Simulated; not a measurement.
Input and command of a calculation (plane waves; scalar-relativistic PAW potentials unless the input names others):

```yaml
crystal:
  lattice:
    - [-2.5133692696, 2.5133692696, 3.6893906705]
    - [2.5133692696, -2.5133692696, 3.6893906705]
    - [2.5133692696, 2.5133692696, -3.6893906705]
  atoms:
    - { symbol: Si, position: [0.0, 0.0, 0.0] }
    - { symbol: Si, position: [0.75, 0.25, 0.5] }
    - { symbol: O, position: [0.9819314713, 0.625, 0.8569314713] }
    - { symbol: O, position: [0.375, 0.2319314713, 0.3569314713] }
    - { symbol: O, position: [0.7680685287, 0.125, 0.1430685287] }
    - { symbol: O, position: [0.875, 0.0180685287, 0.6430685287] }
basis:
  ecutwfc: 420
kpoints:
  mp_grid: { grid: [6, 6, 6] }
hamiltonian:
  xc: pbe
scf:
  occupations: { method: gaussian, width: 0.05 }
  mixing: { algorithm: anderson, beta: 1.5, ndim: 1, preconditioner: none }
  max_iter: 75
output:
  forces: true
  eigenvalues: true
  stress: true
```

```bash
dft run input.yaml --threads 2 --pin off --max-ram 5120MiB --backend cpu --events-out ev --progress --plain --runs-dir out
```

**Question.** Will this input run?

**Answer.** The program refuses it, because of mixing far too strong (scf.mixing: not typed → {"algorithm": "anderson", "beta": 1.5, "ndim": 1, "preconditioner": "none"}). Without that key it is accepted.

Abridged log:
```
Error: invalid value for `scf.mixing.beta`: must be finite and in (0, 1]; got 1.5
```